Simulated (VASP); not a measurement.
# LiF: how does this run end? (RPA pressure from two volumes)

LiF, Fm-3m (no. 225), 2 atoms in the cell. PBE, RPA total energies; PAW potentials F_GW, Li_sv_GW (PBE set).

INCAR.step1:
```
SYSTEM = LiF
  ISMEAR = 0
  SIGMA = 0.05
  EDIFF = 1E-8
  PREC = Accurate
  LASPH = .TRUE.
  LREAL = .FALSE.
  LCHARG = .FALSE.
  ENCUT = 500
  GGA = PE
  LWAVE = .TRUE.
  ALGO = Normal
  KPAR = 4
```

INCAR.step2, as INCAR.step1 but for:
```
- LWAVE = .TRUE.
- ALGO = Normal
+ ALGO = Eigenval
+ NELM = 1
+ LWAVE = .FALSE.
+ PRECFOCK = Fast
+ LHFCALC = .TRUE.
+ AEXX = 1.0
+ ALDAC = 0.0
+ AGGAC = 0.0
+ HFRCUT = -1
```

INCAR.step3:
```
SYSTEM = LiF
  ISMEAR = 0
  SIGMA = 0.05
  EDIFF = 1E-8
  PREC = Accurate
  LASPH = .TRUE.
  LREAL = .FALSE.
  LCHARG = .FALSE.
  ENCUT = 500
  GGA = PE
  ALGO = ACFDT
  NOMEGA = 12
  LWAVE = .FALSE.
  PRECFOCK = Fast
  ESF_SPLINES = .TRUE.
  ENCUTGW = 1600
```

KPOINTS.step1:
```
Automatic mesh
0
Gamma
  6 6 6
  0 0 0
```

KPOINTS.step3:
```
Automatic mesh
0
Gamma
  3 3 3
  0 0 0
```

POSCAR:
```
LiF
1.0
    0.0000000000      1.9936551747      1.9936551747
    1.9936551747      0.0000000000      1.9936551747
    1.9936551747      1.9936551747      0.0000000000
F Li
1 1
Direct
    0.5000000000      0.5000000000      0.5000000000
    0.0000000000      0.0000000000      0.0000000000
```

Commands (each step's output is kept before the next begins):
```
cat potpaw_PBE.64/F_GW/POTCAR potpaw_PBE.64/Li_sv_GW/POTCAR > POTCAR
cp INCAR.step1 INCAR
cp KPOINTS.step1 KPOINTS
mpirun -np 4 vasp_std > vasp.out
cp INCAR.step2 INCAR
mpirun -np 4 vasp_std > vasp.out
rm WAVECAR CHG
cp INCAR.step3 INCAR
cp KPOINTS.step3 KPOINTS
mpirun -np 4 vasp_std > vasp.out
```

## Answer

VASP stops with «internal error in GENERATE_KPOINTS_TRANS: number of G-vector changed in star 1388 1390».

Cause: response cutoff above the orbitals' cutoff.

Changes that mend it:
```
(step 3)
- ENCUTGW = 1600
```

Cost: 3 timed runs behind this (inputs of 2 atoms; 1 unconverged or failed) lasted 15 s to 55 min of wall time each, on 4 MPI ranks of Intel Xeon Platinum 8488C (Sapphire Rapids). Among them: PBE relaxation, 55 min. The hosts were shared, so the times are rough.
